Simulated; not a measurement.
Al₂ZnS₄, one structure, two calculations

Cell: a computed structure from the Materials Project (it need not be an observed phase), atoms as given.

Space group Fd-3m:1 (No. 227); a = 10.0086 Å.

```csv
site,Wyckoff,site symmetry,x,y,z
Al,16c,.-3m,0.3750,0.3750,0.1250
Zn,8b,-43m,0.2500,0.2500,0.7500
S,32e,.3m,0.3844,0.6156,0.1156
```

One atom of each set is listed; the run and its k-mesh use a cell of 14 atoms with edges of 7.08, 7.08, 7.08 Å.

First run. Method: Kohn–Sham DFT, PBE, plane waves and PAW, scalar-relativistic, 420 eV cutoff, Γ-centred 5×5×5 k-points, Fermi–Dirac smearing 0.02 eV.

| site | V_zz (10²¹ V/m²) | η |
| --- | --- | --- |
| Al | -0.20 | 0.00 |
| S | 3.10 | 0.00 |

Second run. The same atoms and settings, except that the functional is r2SCAN and the cutoff is 500 eV.

Problem. What does the second run give?

Solution. 

```tsv
site	V_zz	η	change of V_zz
Al	-0.18	0.00	+0.02
S	2.86	0.00	-0.24
```

The largest change of V_zz is on S, from 3.10 to 2.86. In per cent, |V_zz| changes by -8 on S (all sites that start above 0.5). Sites without a gradient aren't listed.

For the second run: With these PAW files V_zz is typically within 2 to 3 % of all-electron values, but misses above 10 % occur on Al.

Time and hardware: of two timed runs behind this (inputs of 14 atoms), the shorter took 6 s of wall time and the longer 12 s, on one thread of AMD EPYC 9R45 (Zen 5). Launch command: `dft run input.yaml --threads 1 --pin off --max-ram 2560MiB --backend cpu --events-out ev --progress --plain --runs-dir out`. The hosts were shared, and the program was a development build.
